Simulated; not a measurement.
# Varying the input for Fe

All trials start from this input:

```yaml
crystal:
  lattice:
    - [2.4153734936, 0.0, 0.0]
    - [1.2012560615, 2.3586740141, 0.0]
    - [0.0072576999, -0.0001609533, 4.2730867543]
  atoms:
    - { symbol: Fe, position: [0.86300463, 0.77051534, 0.7500009], spin: 4.0 }
    - { symbol: Fe, position: [0.13699537, 0.22948466, 0.24999909], spin: 4.0 }
basis:
  ecutwfc: 420
kpoints:
  mp_grid: { grid: [6, 6, 4] }
hamiltonian:
  xc: pbe
scf:
  occupations: { method: gaussian, width: 0.1 }
  lower_state_search: "off"
output:
  forces: true
  stress: true
  eigenvalues: true
  populations: true
magnetization:
  spin_polarized: true
```

Command:

```bash
dft run input.yaml --threads 1 --pin off --max-ram 1331MiB --backend cpu --events-out ev --progress --plain --runs-dir out
```

The run converges in 9 SCF iterations on 76 irreducible k-points: pressure -2.81 GPa, largest force 0.050 eV/Å, no gap, cell moment 5.09 μB.

Settings here are deliberately varied, not converged. Each trial's input is given as a difference from the reference's; energies are extrapolated to zero smearing where there is one, and pressure is positive in compression.

Problem. Trial 1:

```diff
 crystal:
   atoms:
-    - { symbol: Fe, position: [0.86300463, 0.77051534, 0.7500009], spin: 4.0 }
-    - { symbol: Fe, position: [0.13699537, 0.22948466, 0.24999909], spin: 4.0 }
+    - { symbol: Fe, position: [1.02400463, 1.51851534, 1.0890009], spin: 2.82 }
+    - { symbol: Fe, position: [0.29799537, 0.97748466, 0.58899909], spin: 2.82 }
 basis:
-  ecutwfc: 420
+  ecutwfc: "0.4 keV"
 hamiltonian:
+  hubbard: { sites: [{ species: Fe, l: d, u: 6.9, j: 1.1 }] }
 scf:
+  mixing: { algorithm: broyden }
+  max_iter: 91
```

What does the program give?

Solution. The program refuses the input:

```text
Error: YAML parse error: error: line 10 column 12: unknown unit factor `keV`
```

Problem. Trial 2:

```diff
 crystal:
   atoms:
-    - { symbol: Fe, position: [0.86300463, 0.77051534, 0.7500009], spin: 4.0 }
-    - { symbol: Fe, position: [0.13699537, 0.22948466, 0.24999909], spin: 4.0 }
+    - { symbol: Fe, position: [0.86300463, 0.77051534, 0.7500009], spin: 2.82 }
+    - { symbol: Fe, position: [0.13699537, 0.22948466, 0.24999909], spin: 2.82 }
 basis:
-  ecutwfc: 420
+  ecutwfc: 440
```

How does this run end?

Solution. The run converges in 12 SCF iterations on 76 irreducible k-points: energy 0.49 meV per atom below the reference, pressure -2.81 GPa, largest force 0.050 eV/Å, no gap, cell moment 5.09 μB.

Problem. Trial 3:

```diff
 crystal:
   atoms:
-    - { symbol: Fe, position: [0.86300463, 0.77051534, 0.7500009], spin: 4.0 }
-    - { symbol: Fe, position: [0.13699537, 0.22948466, 0.24999909], spin: 4.0 }
+    - { symbol: Fe, position: [0.86300463, 0.77051534, 0.7500009] }
+    - { symbol: Fe, position: [0.13699537, 0.22948466, 0.24999909] }
 kpoints:
-  mp_grid: { grid: [6, 6, 4] }
+  mp_grid: { kspacing: 0.7 }
 scf:
-  lower_state_search: "off"
+  n_extra_bands: 12
+  eigensolver: { kind: davidson }
+  max_iter: 2
+  convergence: { accept_max_iter: true }
 output:
-  populations: true
-magnetization:
-  spin_polarized: true
```

How does this run end?

Solution. It warns that the printed bands weren't solved further after the SCF. The run stops unconverged after 2 SCF iterations (the limit was accepted, so it prints numbers of an unconverged density).

Next try, with these keys changed back:

```diff
 scf:
-  max_iter: 2
-  convergence: { accept_max_iter: true }
+  max_iter: 50
```

The run converges in 6 SCF iterations on 31 irreducible k-points: energy 281 meV per atom above the reference, pressure -31.66 GPa, largest force 0.330 eV/Å, no gap.

Problem. Trial 4:

```diff
 crystal:
   atoms:
-    - { symbol: Fe, position: [0.86300463, 0.77051534, 0.7500009], spin: 4.0 }
-    - { symbol: Fe, position: [0.13699537, 0.22948466, 0.24999909], spin: 4.0 }
+    - { symbol: Fe, position: [0.86300463, 0.77051534, 0.7500009], spin: 2.82 }
+    - { symbol: Fe, position: [0.13699537, 0.22948466, 0.24999909], spin: 2.82 }
 scf:
+  max_iter: 20
```

What does the program give?

Solution. The run converges in 11 SCF iterations on 76 irreducible k-points: the reference's energy to 0.01 meV per atom, pressure -2.81 GPa, largest force 0.050 eV/Å, no gap, cell moment 5.09 μB.

Problem. Trial 5:

```diff
 crystal:
   atoms:
-    - { symbol: Fe, position: [0.86300463, 0.77051534, 0.7500009], spin: 4.0 }
-    - { symbol: Fe, position: [0.13699537, 0.22948466, 0.24999909], spin: 4.0 }
+    - { symbol: Fe, position: [0.86300463, 0.77051534, 0.7500009], spin: 2.82 }
+    - { symbol: Fe, position: [0.13699537, 0.22948466, 0.24999909], spin: 2.82 }
 basis:
-  ecutwfc: 420
+  ecutwfc: 450
```

How does this run end?

Solution. The run converges in 11 SCF iterations on 76 irreducible k-points: energy 0.80 meV per atom below the reference, pressure -2.81 GPa, largest force 0.050 eV/Å, no gap, cell moment 5.09 μB.

Problem. Trial 6:

```diff
 crystal:
   atoms:
-    - { symbol: Fe, position: [0.86300463, 0.77051534, 0.7500009], spin: 4.0 }
-    - { symbol: Fe, position: [0.13699537, 0.22948466, 0.24999909], spin: 4.0 }
+    - { symbol: Fe, position: [0.86300463, 0.77051534, 0.7500009], spin: 2.82 }
+    - { symbol: Fe, position: [0.13699537, 0.22948466, 0.24999909], spin: 2.82 }
-basis:
-  ecutwfc: 420
+basis: {}
 kpoints:
-  mp_grid: { grid: [6, 6, 4] }
+  mp_grid: { grid: [4, 1, 1], shift: [0.5, 0.5, 0.5] }
 hamiltonian:
-  xc: pbe
+  xc: pw92
 scf:
+  mixing: { beta: 0.25, ndim: 1 }
+  max_iter: 96
```

What happens?

Solution. The run converges in 41 SCF iterations on 2 irreducible k-points: pressure -24.05 GPa, largest force 0.736 eV/Å, gap on the sampled k-points 1.11 eV (the reference is a metal, so it comes from the sampling or the changed settings), cell moment 4.00 μB. It warns that the state wasn't tested for a lower one.

Cost: 7 of the runs behind this (inputs of 2 atoms; 1 unconverged or failed) lasted 2 to 14 s of wall time each (median 11 s), on one thread (processor not recorded). The program was a development build.
